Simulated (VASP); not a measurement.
The system is BP.

```xyz
4
Lattice="3.1883 0.0000 0.0000 -1.5942 2.7612 0.0000 0.0000 0.0000 5.2901" Properties=species:S:1:pos:R:3 pbc="T T T"
P     0.0000    1.8408    1.9816
P     1.5942    0.9204    4.6267
B     0.0000    1.8408    0.0022
B     1.5942    0.9204    2.6472
```

Measurements of this composition are mostly on another form, of space group No. 216.

Base run:

```yaml
Program: VASP 6.6.1
Functional: PBE
Potentials_or_basis: VASP PAW PBE potentials, release 64 (P_h, B_h)
Cutoff: 1400 eV
k_mesh: 8 × 8 × 5
Occupations: gaussian, width 0.02 eV
Spin: no spin polarisation
```

Its results: band gap on the k mesh 1.19 eV, indirect (least direct gap 2.75 eV); pressure 1.5 GPa.

**Question.** The run is repeated on the same cell with these changes: k mesh from 8 × 8 × 5 to 12 × 12 × 6; further incar settings from ADDGRID = False; ALGO = Normal; EDIFF = 1e-08; NBANDS = 16 to ADDGRID = False; ALGO = Normal; EDIFF = 1e-08. What comes out?

**Answer.** Band gap on the k mesh 1.03 eV, indirect (least direct gap 2.75 eV); pressure 1.5 GPa.

Caveats: an odd mesh through Γ misses points on the zone boundary, where band edges often lie (some runs).

Cost: of two timed runs behind this (PBE single point; inputs of 4 atoms), the shorter needed 2.1 min of wall time and the longer 5 min, on one MPI rank of Intel Xeon Platinum 8375C (Ice Lake). Launch command: `mpirun -np 1 vasp_std > vasp.out`. The hosts were shared, so the times are rough.
